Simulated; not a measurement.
Na₂CdGe₂S₆: field gradients at two levels of theory

Cell: a refined structure from the COD, ions relaxed with PBE at fixed cell.

Space group Cc (No. 9); a = 7.3120, b = 12.6720, c = 11.5280 Å, β = 98.87°.

```csv
site,Wyckoff,site symmetry,x,y,z
Na1,4a,1,0.6258,0.3006,0.2837
Na3,4a,1,0.5191,0.0074,0.6495
Cd,4a,1,0.6879,0.7505,0.4416
Ge7,4a,1,0.5658,0.3602,0.6625
Ge9,4a,1,0.8760,0.0242,0.4150
S11,4a,1,0.6114,0.9449,0.4236
S13,4a,1,0.1376,0.9325,0.4952
S15,4a,1,0.3670,0.6881,0.4700
S17,4a,1,0.9094,0.0009,0.7230
S19,4a,1,0.3940,0.2165,0.6369
S21,4a,1,0.3299,0.8434,0.7810
```

One atom of each set is listed; the run and its k-mesh use a cell of 22 atoms with edges of 7.32, 7.32, 11.53 Å.

First run. Computed with an electronic-structure code: DFT, PBE, plane waves and PAW, scalar-relativistic, 420 eV cutoff, Γ-centred 5×5×3 k-points, Fermi–Dirac smearing 0.02 eV.

| site | V_zz (10²¹ V/m²) | η |
| --- | --- | --- |
| Na1 | -0.42 | 0.91 |
| Na3 | -0.31 | 0.67 |
| Cd | -2.28 | 0.25 |
| Ge7 | 5.39 | 0.83 |
| Ge9 | -7.16 | 0.88 |
| S11 | 14.77 | 0.63 |
| S13 | -15.99 | 0.56 |
| S15 | 15.20 | 0.67 |
| S17 | -15.21 | 0.63 |
| S19 | 15.64 | 0.61 |
| S21 | 14.64 | 0.96 |

Second run. The same atoms and settings, except that the functional is r2SCAN and the cutoff is 500 eV.

Question: What does the second run give?

Answer: 

```json
{"site": "Na1", "V_zz": "-0.43", "η": "0.84", "change of V_zz": "-0.01"}
{"site": "Na3", "V_zz": "-0.32", "η": "0.70", "change of V_zz": "-0.01"}
{"site": "Cd", "V_zz": "-2.63", "η": "0.19", "change of V_zz": "-0.35"}
{"site": "Ge7", "V_zz": "5.62", "η": "0.83", "change of V_zz": "+0.23"}
{"site": "Ge9", "V_zz": "-7.50", "η": "0.87", "change of V_zz": "-0.34"}
{"site": "S11", "V_zz": "14.95", "η": "0.58", "change of V_zz": "+0.18"}
{"site": "S13", "V_zz": "-15.88", "η": "0.57", "change of V_zz": "+0.11"}
{"site": "S15", "V_zz": "15.34", "η": "0.61", "change of V_zz": "+0.14"}
{"site": "S17", "V_zz": "-15.17", "η": "0.64", "change of V_zz": "+0.04"}
{"site": "S19", "V_zz": "15.74", "η": "0.55", "change of V_zz": "+0.10"}
{"site": "S21", "V_zz": "14.73", "η": "0.89", "change of V_zz": "+0.09"}
```

The largest change of V_zz is on Cd, from -2.28 to -2.63. In per cent, |V_zz| changes by +15 on Cd, +4 to +5 on Ge, -1 to +1 on S (all sites that start above 0.5).

Without spin–orbit coupling (the program notes it for Cd) the gradients can shift by some per cent, and by up to a factor of two, as the program warns.
For the second run: The largest force is 0.3 eV/Å, so the atoms aren't at the calculated equilibrium and relaxing them would move these values.

Timing: of two timed runs behind this (inputs of 22 atoms), the shorter took 8.7 min of wall time and the longer 12 min, on one thread of Arm Neoverse V1. Launch command: `dft run input.yaml --threads 1 --pin off --max-ram 3072MiB --backend cpu --events-out ev --progress --plain --runs-dir out`. The hosts were shared, and the program was a development build.
